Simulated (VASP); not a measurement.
Crystal: TaN.

```xyz
2
Lattice="0.0000 2.1790 2.1790 2.1790 0.0000 2.1790 2.1790 2.1790 0.0000" Properties=species:S:1:pos:R:3 pbc="T T T"
Ta    2.1790    2.1790    2.1790
N     0.0000    0.0000    0.0000
```

Base run:

| Property | Result |
| --- | --- |
| Program | VASP 6.6.1 |
| Functional | PBE |
| Potentials or basis | VASP PAW PBE potentials, release 64 (Ta_pv, N) |
| Cutoff | 520 eV |
| k mesh | 7 × 7 × 7 |
| Occupations | gaussian, width 0.05 eV |
| Spin | collinear spin, ferromagnetic start |
| Starting moments | [0.5, 0.0] μB |
| Hubbard terms | Ta d U = 7 eV |

Its results: pressure 38.9 GPa.

Problem. The run is repeated on the same cell with these changes: fixed moment from none to 2 μB. What comes out?

Solution. Pressure 68.2 GPa; site moments Ta +1.38; N +0.12 μB.

Caveats: the pressure on the cell as given is tens of GPa; the moment is held away from its start (some runs); the total moment is fixed, so each spin has its own Fermi level (some runs).

Time and hardware: of two timed runs behind this (PBE+U single point; inputs of 2 atoms), the shorter needed 21 s of wall time and the longer 22 s, on one MPI rank of Intel Xeon Platinum 8375C (Ice Lake). Launch command: `mpirun -np 1 vasp_std > vasp.out`. The hosts were shared with other jobs.
